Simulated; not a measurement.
# Ca (P6_3/mmc): notebook

Runs on Ca. Level: PBEsol. Tasks: relaxation of cell and atoms.

Program: an electronic-structure code. These are calculated values, not measurements. Logs are shortened: lines on timing, memory, paths and dates and some standing lists are left out, and cuts for length are marked.

**1. Starting point**

Symmetry: P6_3/mmc, No. 194, hexagonal system. Conventional cell: a = 3.980 Å, b = 3.980 Å, c = 6.520 Å, α = 90.00°, β = 90.00°, γ = 120.00°. Around Ca (site symmetry -6m2) lie 12 Ca at 3.98 to 3.99 Å.

This isn't the form of Ca at room conditions, which is fcc.

**2. Relaxation of cell and atoms, PBEsol**

input.yaml reads:

```yaml
crystal:
  lattice:
    - [3.98, 0.0, 0.0]
    - [-1.99, 3.4467811071, 0.0]
    - [0.0, 0.0, 6.52]
  atoms:
    - { symbol: Ca, position: [0.6666666667, 0.3333333333, 0.75] }
    - { symbol: Ca, position: [0.3333333333, 0.6666666667, 0.25] }
hamiltonian:
  xc: pbesol
  pseudopotentials: { kind: paw }
kpoints:
  mp_grid: { grid: [8, 8, 4] }
scf:
  occupations: { method: fermi_dirac, width: 0.05 }
output:
  forces: true
  stress: true
  eigenvalues: true
  write_density: true
  write_potential: true
  elf: true
  volumetric_format: npy
relax:
  f_tol: 0.01
  max_steps: 40
  cell: { stress_tol: 0.05 }
```

Potentials or basis: built-in PAW.

The run is started by

```console
> dft run input.yaml --threads 2 --pin off --max-ram 5632MiB --backend cpu --events-out ev --progress --plain --runs-dir out
```

What it wrote:

```text
Warning: RAYON_NUM_THREADS=2 ignored (pool sized by the plan → 2); use --threads N
Engine: dft, aarch64-unknown-linux-gnu
Pseudopotentials: kind: paw
Pseudopotential: Ca, paw, valence charge 10, recommended cutoff 420 eV (normal), Ca.paw
Functional definition: PBEsol
  exchange = pbesol_x
  correlation = pbesol_c
Crystal: 2 atoms, lattice volume = 89.443 Å³
Basis set: ecut = 420 eV, 1761 PW (Γ), exchange–correlation on 54×54×90 points (8 copies of the dense FFT grid, shifted against one another)
Bands: 14, of which v1, the nominal top of the filled ones, is band 10 counted from 1 (9 counted from 0)
Symmetry: 24 space group operations
Space group: P63/mmc (ITA 194), of the structure as read, at distance tolerance 4.5e-5 Å
k-points: 30 of 256
Non-local potential: Ca, projectors of the file, l = 0: 3, l = 1: 2, l = 2: 2
PAW form: soft (Blöchl's): semilocal exchange-correlation on the pseudo side does not see the compensation charge
PAW frozen core: Ca, regenerated for the run's functional, and the local potential with it (the file was generated under x = pbe(κ = 0.804, μ = 0.2195149727645171), c = pbe(β = 0.06672455060314922))
PAW one-centre angular grid: Ca, 110 points (default); XC on 64 Gauss nodes
Initial density: superposition of atomic densities (neutral atoms: chi_scale 0, normalization atom), corrected by the library's trained network
Initial wavefunctions: pseudopotential atomic-orbital guess
Functional: x = pbesol(κ = 0.804, μ = 0.12345679012345678), c = pbesol(β = 0.046)
SCF iter   1: F=—  HF=-3587.434222 eV  |F-HF|=—  |Δ(HF+E_count)|=         —  Δρ=2.38e-3  dr2=7.20e-3  ethr=1.77e-3  ⟨swp⟩=7.3  Hψ=2815  notcnv=0
preconditioner: auto → Resta (q_TF=auto, 2.126 Å⁻¹)  ε∞=10.9  [insulator: Δε(μ)=0.137 eV  Ē_g=2.499 eV  σ=0.050 eV  W_gap=0.58  n_scr=22 (ndim 8)  ℏωp=7.9 eV  f_vac=0.000  D(μ)=1.75/eV (n_scr^D=8)  ε∞_Penn≈10.9]
SCF iter   2: F=—  HF=-3587.433143 eV  |F-HF|=—  |Δ(HF+E_count)|=   1.08e-3  Δρ=1.24e-3  dr2=2.38e-3  ethr=3.60e-5  ⟨swp⟩=2.5  Hψ=853  notcnv=0
SCF iter   3: F=—  HF=-3587.432567 eV  |F-HF|=—  |Δ(HF+E_count)|=   5.76e-4  Δρ=3.03e-4  dr2=1.90e-4  ethr=1.19e-5  ⟨swp⟩=2.6  Hψ=647  notcnv=0
SCF iter   4: F=—  HF=-3587.432522 eV  |F-HF|=—  |Δ(HF+E_count)|=   4.48e-5  Δρ=6.17e-5  dr2=1.08e-6  ethr=9.49e-7  ⟨swp⟩=1.9  Hψ=466  notcnv=0
SCF iter   5: F=—  HF=-3587.432518 eV  |F-HF|=—  |Δ(HF+E_count)|=   3.31e-6  Δρ=1.04e-5  dr2=1.82e-7  ethr=5.39e-9  ⟨swp⟩=2.7  Hψ=715  notcnv=0
SCF iter   6: F=-3587.432518 eV  HF=-3587.432518 eV  |F-HF|=8.01e-10  |Δ(HF+E_count)|=   2.32e-8  Δρ=2.30e-6  dr2=5.28e-9  ethr=5.00e-10  ⟨swp⟩=8.1  Hψ=2646  notcnv=0
SCF 1 converged in 6 iterations: F = -3587.432518 eV  dr2 = 5.28e-9
relax step   1: F+E_penalty+E_count = -3587.43251834 eV  Δ(F+E_penalty+E_count) = +0.000e0 eV  max|allowed force component| = 5.782e-18 eV/Å  Δτ_max = 0.0000 Å  P = -1.427 GPa  Ω = 89.443 Å³  (6 SCF iters, dr2 threshold 1.00e-7 eV, accepted)
Crystal: 2 atoms, lattice volume = 85.890 Å³
Basis set: ecut = 420 eV, 1713 PW (Γ), exchange–correlation on 54×54×90 points (8 copies of the dense FFT grid, shifted against one another)
Initial density: handed on by an earlier stage of this run
Initial wavefunctions: those handed on with the density
iter 1 solved again at ethr=1.47e-6 eV; its pass at ethr=3.10e-3 eV (dr2=2.94e-4 eV) is discarded
SCF iter   1: F=—  HF=-3587.458343 eV  |F-HF|=—  |Δ(HF+E_count)|=         —  Δρ=4.79e-4  dr2=3.11e-4  ethr=1.47e-6  ⟨swp⟩=2.5  Hψ=3511  notcnv=0
preconditioner: auto → Resta (q_TF=auto, 2.140 Å⁻¹)  ε∞=11.2  [insulator: Δε(μ)=0.129 eV  Ē_g=2.508 eV  σ=0.050 eV  W_gap=0.54  n_scr=22 (ndim 8)  ℏωp=8.0 eV  f_vac=0.000  D(μ)=1.69/eV (n_scr^D=8)  ε∞_Penn≈11.2]
SCF iter   2: F=—  HF=-3587.458319 eV  |F-HF|=—  |Δ(HF+E_count)|=   2.37e-5  Δρ=3.26e-4  dr2=1.39e-4  ethr=1.47e-6  ⟨swp⟩=1.0  Hψ=420  notcnv=0
SCF iter   3: F=—  HF=-3587.458303 eV  |F-HF|=—  |Δ(HF+E_count)|=   1.62e-5  Δρ=4.51e-5  dr2=2.88e-6  ethr=6.93e-7  ⟨swp⟩=1.3  Hψ=434  notcnv=0
SCF iter   4: F=-3587.458302 eV  HF=-3587.458302 eV  |F-HF|=4.14e-8  |Δ(HF+E_count)|=   1.25e-6  Δρ=1.73e-5  dr2=1.75e-7  ethr=1.00e-9  ⟨swp⟩=6.2  Hψ=2634  notcnv=0
SCF 2 converged in 4 iterations: F = -3587.458302 eV  dr2 = 1.75e-7
relax step   2: F+E_penalty+E_count = -3587.45830196 eV  Δ(F+E_penalty+E_count) = -2.578e-2 eV  max|allowed force component| = 1.388e-17 eV/Å  Δτ_max = 0.0000 Å  P = -0.854 GPa  Ω = 85.890 Å³  energy of the carried Pulay correction = +1.830e-5 eV  (4 SCF iters, dr2 threshold 2.00e-7 eV, accepted)
Crystal: 2 atoms, lattice volume = 81.052 Å³
Basis set: ecut = 420 eV, 1581 PW (Γ), exchange–correlation on 54×54×90 points (8 copies of the dense FFT grid, shifted against one another)
iter 1 solved again at ethr=3.45e-6 eV; its pass at ethr=3.10e-3 eV (dr2=6.90e-4 eV) is discarded
SCF iter   1: F=—  HF=-3587.470383 eV  |F-HF|=—  |Δ(HF+E_count)|=         —  Δρ=7.33e-4  dr2=6.67e-4  ethr=3.45e-6  ⟨swp⟩=2.4  Hψ=3524  notcnv=0
preconditioner: auto → Kerker (q_TF=auto, 2.161 Å⁻¹)  [metal: Δε(μ)=0.109 eV  Ē_g=2.552 eV  σ=0.050 eV  W_gap=0.44  n_scr=22 (ndim 8)  ℏωp=8.2 eV  f_vac=0.000  D(μ)=1.56/eV (n_scr^D=2)]
SCF iter   2: F=—  HF=-3587.470346 eV  |F-HF|=—  |Δ(HF+E_count)|=   3.69e-5  Δρ=5.13e-4  dr2=3.27e-4  ethr=3.33e-6  ⟨swp⟩=1.0  Hψ=420  notcnv=0
SCF iter   3: F=—  HF=-3587.470316 eV  |F-HF|=—  |Δ(HF+E_count)|=   3.04e-5  Δρ=7.58e-5  dr2=7.28e-6  ethr=1.63e-6  ⟨swp⟩=1.2  Hψ=438  notcnv=0
SCF iter   4: F=—  HF=-3587.470311 eV  |F-HF|=—  |Δ(HF+E_count)|=   4.81e-6  Δρ=2.70e-5  dr2=4.97e-7  ethr=3.64e-8  ⟨swp⟩=2.2  Hψ=694  notcnv=0
SCF iter   5: F=-3587.470311 eV  HF=-3587.470311 eV  |F-HF|=1.79e-8  |Δ(HF+E_count)|=   1.17e-7  Δρ=4.98e-6  dr2=3.51e-8  ethr=1.00e-9  ⟨swp⟩=8.6  Hψ=2845  notcnv=0
SCF 3 converged in 5 iterations: F = -3587.470311 eV  dr2 = 3.51e-8
relax step   3: F+E_penalty+E_count = -3587.47031102 eV  Δ(F+E_penalty+E_count) = -1.201e-2 eV  max|allowed force component| = 1.735e-17 eV/Å  Δτ_max = 0.0000 Å  P = +0.124 GPa  Ω = 81.052 Å³  energy of the carried Pulay correction = +4.449e-5 eV  (5 SCF iters, dr2 threshold 2.00e-7 eV, accepted)
Crystal: 2 atoms, lattice volume = 81.601 Å³
Basis set: ecut = 420 eV, 1605 PW (Γ), exchange–correlation on 54×54×90 points (8 copies of the dense FFT grid, shifted against one another)
iter 1 solved again at ethr=5.99e-8 eV; its pass at ethr=3.10e-3 eV (dr2=1.20e-5 eV) is discarded
SCF iter   1: F=—  HF=-3587.470520 eV  |F-HF|=—  |Δ(HF+E_count)|=         —  Δρ=8.47e-5  dr2=8.71e-6  ethr=5.99e-8  ⟨swp⟩=2.3  Hψ=3239  notcnv=0
preconditioner: auto → Kerker (q_TF=auto, 2.158 Å⁻¹)  [metal: Δε(μ)=0.108 eV  Ē_g=2.550 eV  σ=0.050 eV  W_gap=0.44  n_scr=22 (ndim 8)  ℏωp=8.2 eV  f_vac=0.000  D(μ)=1.57/eV (n_scr^D=2)]
SCF iter   2: F=—  HF=-3587.470518 eV  |F-HF|=—  |Δ(HF+E_count)|=   2.42e-6  Δρ=5.89e-5  dr2=4.30e-6  ethr=4.36e-8  ⟨swp⟩=1.0  Hψ=420  notcnv=0
SCF iter   3: F=—  HF=-3587.470517 eV  |F-HF|=—  |Δ(HF+E_count)|=   3.16e-7  Δρ=7.22e-6  dr2=7.62e-8  ethr=2.15e-8  ⟨swp⟩=2.4  Hψ=645  notcnv=0
SCF iter   4: F=-3587.470517 eV  HF=-3587.470517 eV  |F-HF|=8.19e-11  |Δ(HF+E_count)|=   7.15e-9  Δρ=1.94e-6  dr2=3.72e-9  ethr=2.07e-10  ⟨swp⟩=7.1  Hψ=2147  notcnv=0
SCF 4 converged in 4 iterations: F = -3587.470517 eV  dr2 = 3.72e-9
relax step   4: F+E_penalty+E_count = -3587.47051738 eV  Δ(F+E_penalty+E_count) = -2.064e-4 eV  max|allowed force component| = 2.429e-17 eV/Å  Δτ_max = 0.0000 Å  P = -0.002 GPa  Ω = 81.601 Å³  energy of the carried Pulay correction = +4.145e-5 eV  (4 SCF iters, dr2 threshold 4.14e-8 eV, accepted)
Initial wavefunctions: pseudopotential atomic-orbital guess (no wavefunctions were taken with the density)
iter 1 solved again at ethr=4.36e-8 eV; its pass at ethr=3.10e-3 eV (dr2=8.73e-6 eV) is discarded
SCF iter   1: F=—  HF=-3587.470488 eV  |F-HF|=—  |Δ(HF+E_count)|=         —  Δρ=3.01e-5  dr2=8.63e-8  ethr=4.36e-8  ⟨swp⟩=4.0  Hψ=4189  notcnv=0
SCF iter   2: F=—  HF=-3587.470484 eV  |F-HF|=—  |Δ(HF+E_count)|=   4.30e-6  Δρ=1.55e-5  dr2=2.30e-8  ethr=4.31e-10  ⟨swp⟩=1.1  Hψ=423  notcnv=0
SCF iter   3: F=—  HF=-3587.470484 eV  |F-HF|=—  |Δ(HF+E_count)|=   5.19e-9  Δρ=4.65e-7  dr2=2.38e-10  ethr=1.15e-10  ⟨swp⟩=2.0  Hψ=479  notcnv=0
SCF iter   4: F=—  HF=-3587.470484 eV  |F-HF|=—  |Δ(HF+E_count)|=  5.46e-11  Δρ=1.43e-7  dr2=3.46e-11  ethr=1.00e-12  ⟨swp⟩=6.3  Hψ=1945  notcnv=0
SCF iter   5: F=-3587.470484 eV  HF=-3587.470484 eV  |F-HF|=9.09e-13  |Δ(HF+E_count)|=  7.28e-12  Δρ=1.90e-8  dr2=2.90e-13  ethr=1.00e-12  ⟨swp⟩=5.0  Hψ=1543  notcnv=0
SCF 5 converged in 5 iterations: F = -3587.470484 eV  dr2 = 2.90e-13
relax step   5: F+E_penalty+E_count = -3587.47048372 eV  Δ(F+E_penalty+E_count) = +3.366e-5 eV  max|allowed force component| = 1.850e-17 eV/Å  Δτ_max = 0.0000 Å  P = -0.002 GPa  Ω = 81.601 Å³  stress off target by 1.10e-2 GPa  SCF on the basis re-selected at this cell (its energy is not comparable with the rows above)  (5 SCF iters)
basis re-selected at this cell: Δ(F+E_penalty+E_count) = +3.366e-5 eV, ΔP = -0.000 GPa vs the last step (what re-selecting the basis moved, of the pressure what is left beyond the Pulay correction that the steps carried, after the strain that the cell walked since its last selection, with what the two solves' SCF thresholds leave and, on support functions, any second-order correction that the steps lacked; it is no measure of the basis error at this ecutwfc). This SCF's stress stands 1.10e-2 GPa from its target on what of the cell is left free (relax.cell.stress_tol is 5.00e-2 GPa) and its largest allowed force component is 1.85e-17 eV/Å (relax.f_tol is 1.00e-2 eV/Å): within both
SCF converged after 5 iterations
Free energy (F): -3587.470484 eV
Harris-Foulkes:  -3587.470484 eV  (|F-HF|=9.09e-13)
Internal energy: -3587.455971 eV  (E = F + TS)
E sigma→0 (E₀):  -3587.463227 eV
Entropy (-TS):   -0.014513 eV (-7.257 meV/atom)
Fermi energy:    5.136158 eV
--- Per-component energies (eV) ---
  E_band       = -344.086728
  E_kinetic    = 550.951426
  E_local      = -1677.752735  (includes V_loc(G=0)·N_el)
  E_nonlocal   = 129.455882
  E_hartree    = 559.691334
  E_xc         = -268.574101
  E_vxc        = -336.503752  (∫ρ·V_xc dr)
  E_paw        = -1673.443888  (= ΣΔE_a)
  E_vpaw       = -129.620204  (= ΣTr[D̂ρ^β])
  E_aug_tail   = -0.000011  (compensation charges beyond the density's cutoff)
  E_ewald      = -1208.021465
  E_core_change = 0.237589  (= ΣΔE_core)
  E_smearing   = -0.014513  (= −TS)
  E_closure    = 0.000000  (closes the sum)
  Σ components = -3587.470484   (vs F -3587.470484, Δ=0.00e0)
--- Forces (eV/Å), atoms counted from 1 ---
  atom   1  Ca     0.00000000     0.00000000     0.00000000
  atom   2  Ca    -0.00000000    -0.00000000     0.00000000
  max |Σ_I F_I| component: 0.00e0 eV/Å
--- Stress (GPa, compression-positive) ---
        0.002616      -0.000000       0.000000
        0.000000       0.002616       0.000000
        0.000000       0.000000      -0.010985
  P = ⅓ Tr σ = -0.0019 GPa (-0.019 kbar)
--- Band table (eV; the first three rows and the last of 30) ---
  k-point 0: bands = ["-36.6579", "-36.6427", "-17.7932", "-17.6704", "-17.6704", "-17.6503", "-17.6503", "-17.6402", "1.0166", "4.0378", "4.9180", "7.4021", "7.4763", "7.4763"]
  k-point 1: bands = ["-36.6557", "-36.6449", "-17.7712", "-17.6675", "-17.6675", "-17.6630", "-17.6533", "-17.6533", "1.2837", "3.1398", "5.6615", "7.1490", "7.4300", "7.4300"]
  k-point 2: bands = ["-36.6503", "-36.6503", "-17.7175", "-17.7175", "-17.6604", "-17.6604", "-17.6604", "-17.6604", "2.0410", "2.0410", "6.5063", "6.5063", "7.4731", "7.4731"]
  k-point 29: bands = ["-36.6376", "-36.6376", "-17.7811", "-17.7811", "-17.7371", "-17.7371", "-17.6736", "-17.6736", "5.0438", "5.0438", "5.4053", "5.4053", "6.0170", "6.0170"]
--- Relaxed structure (4 steps of the walk, 4 accepted, 1 SCFs on fresh bases) ---
  F+E_penalty+E_count = -3587.47048372 eV   max|allowed force component| = 1.850e-17 eV/Å   (the final SCF, on the basis selected at the relaxed cell)
  cell:  # Å, volume = 81.6014 Å³
    - [3.8454900716050004, 2.142489884791067e-35, 0.0]
    - [-1.9227450358025002, 3.3302920920107697, 0.0]
    - [0.0, 0.0, 6.371824502352091]
  atoms:
    - { symbol: Ca, position: [0.6666666666666666, 0.3333333333333333, 0.75] }
    - { symbol: Ca, position: [0.3333333333333333, 0.6666666666666666, 0.25] }
```

It took 4.7 s on 2 threads of Arm Neoverse V2, shared host; peak memory 0.34 GiB.

Results:

* Free energy: -3587.4705 eV
* Relaxed volume: 40.80 Å³/atom
* Relaxed cell: a = 3.845 Å, b = 3.845 Å, c = 6.372 Å, α = 90.00°, β = 90.00°, γ = 120.00°
* Space group after relaxing (to 0.05 Å): P6_3/mmc (No. 194)
* Energy gained by relaxing: 19.0 meV/atom
* Ionic steps: 5
* Pressure after relaxing: 0.0 GPa
* Band gap on the k mesh: none (metal or under the smearing width)

The path:
```tsv
step	energy change (eV)	largest force (eV/Å)	volume (Å³)
1	0.0000	0.0000	89.44
2	-0.0258	0.0000	85.89
3	-0.0378	0.0000	81.05
4	-0.0380	0.0000	81.60
5	-0.0380	0.0000	81.60
```

Final structure:
```yaml
crystal:
  lattice:
    - [3.84549, 0.00000, 0.00000]
    - [-1.92275, 3.33029, 0.00000]
    - [0.00000, 0.00000, 6.37182]
  atoms:
    - { symbol: Ca, position: [0.66667, 0.33333, 0.75000] }
    - { symbol: Ca, position: [0.33333, 0.66667, 0.25000] }
```

Caveat: the plane-wave basis is chosen anew once the cell has moved, so the energies of steps on either side of that aren't comparable; the PAW data sets come from PBE, with cores solved anew for the run's functional, which leaves a small shift of forces and pressure.

**3. Relaxation of cell and atoms, PBEsol, target pressure 2 GPa, at which the enthalpy is minimised**

Edit input.yaml of step 2 so:

```diff
@@ -19,6 +19,2 @@
   eigenvalues: true
-  write_density: true
-  write_potential: true
-  elf: true
-  volumetric_format: npy
 relax:
@@ -26,2 +22,2 @@
   max_steps: 40
-  cell: { stress_tol: 0.05 }
+  cell: { stress_tol: 0.05, p_target: 2.0 }
```

Potentials or basis: built-in PAW.

The run is started by

```console
> dft run input.yaml --threads 2 --pin off --max-ram 5632MiB --backend cpu --events-out ev --progress --plain --runs-dir out
```

Run time: 5.2 s. Hardware: 2 threads of Arm Neoverse V2, shared host; peak memory 0.33 GiB.

The run converged. Its results:

* Free energy: -3587.4280 eV
* Relaxed volume: 37.16 Å³/atom
* Relaxed cell: a = 3.725 Å, b = 3.725 Å, c = 6.186 Å, α = 90.00°, β = 90.00°, γ = 120.00°
* Space group after relaxing (to 0.05 Å): P6_3/mmc (No. 194)
* Energy change on relaxing (the enthalpy is what falls): +2.3 meV/atom
* Ionic steps: 6
* Pressure after relaxing: 2.0 GPa
* Band gap on the k mesh: none (metal or under the smearing width)

The path:
```
step  energy change (eV)  largest force (eV/Å)  volume (Å³)
   1              0.0000                0.0000        89.44
   2             -0.0374                0.0000        81.07
   3              0.0255                0.0000        72.82
   4              0.0029                0.0000        74.44
   5              0.0045                0.0000        74.31
   6              0.0046                0.0000        74.31
```

Final structure:
```
CELL_PARAMETERS angstrom
3.72454 0.00000 0.00000
-1.86227 3.22555 0.00000
0.00000 0.00000 6.18558
ATOMIC_POSITIONS crystal
Ca 0.66667 0.33333 0.75000
Ca 0.33333 0.66667 0.25000
```

Levels at points of the mesh, in eV from the Fermi level:
```tsv
k point	band 7	band 8	band 9	band 10	band 11	band 12	band 13	band 14
(0.00, 0.00, 0.00)	-22.54	-22.53	-4.27	-1.14	-0.13	2.38	2.47	2.47
(0.00, 0.00, -0.50)	-22.56	-22.56	-3.17	-3.17	1.42	1.42	2.47	2.47
(0.00, -0.50, 0.00)	-22.58	-22.58	-1.10	-0.62	0.12	0.34	1.49	2.08
(0.00, -0.50, -0.50)	-22.59	-22.59	-0.75	-0.75	0.25	0.25	1.52	1.52
```

Caveat: the volume moved by over 15 %; the plane-wave basis is chosen anew once the cell has moved, so the energies of steps on either side of that aren't comparable; the PAW data sets come from PBE, with cores solved anew for the run's functional, which leaves a small shift of forces and pressure.

(Continued in part 2 of 2.)
